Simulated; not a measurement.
The system is SrHI.

```xyz
6
Lattice="4.3710 0.0000 0.0000 0.0000 4.3710 0.0000 0.0000 0.0000 8.4500" Properties=species:S:1:pos:R:3 pbc="T T T"
I     2.1855    0.0000    2.5350
I     0.0000    2.1855    5.9150
Sr    2.1855    0.0000    6.7600
Sr    0.0000    2.1855    1.6900
H     2.1855    2.1855    0.0000
H     0.0000    0.0000    0.0000
```

Base run:

| Item | Value |
| --- | --- |
| Program | unnamed code |
| Functional | PBE0 |
| Potentials or basis | built-in PAW |
| Cutoff | 420 eV (not typed: the program's choice for these potentials) |
| k mesh | 4 × 4 × 2 |
| Occupations | fermi-dirac, width 0.05 eV |
| Spin | no spin polarisation |

Its results: band gap on the k mesh 3.81 eV, direct; pressure 0.9 GPa; largest force 1.848 eV/Å.

Question: The run is repeated on the same cell with these changes: functional from PBE0 to HSE06. What comes out?

Answer: Band gap on the k mesh 3.11 eV, direct; pressure 0.9 GPa; largest force 1.844 eV/Å.

Caveats: spin-orbit coupling is left out, which moves the levels of the heavy elements; the PAW data sets come from PBE, with cores solved anew for the run's functional, which leaves a small shift of forces and pressure; forces of over 1 eV/Å show positions far from the minimum, so gaps and moduli don't describe the material at rest; the thresholds are loose for stress.

Wall time of the runs with 6 atoms in the input: HSE06 band structure, 61 s; PBE0 band structure, 71 s. They ran on one NVIDIA H100 GPU, with 2 threads of AMD EPYC 7R13 (Zen 3). This isn't a like-for-like benchmark. The hosts were shared, so the times are rough. The program was a development build.
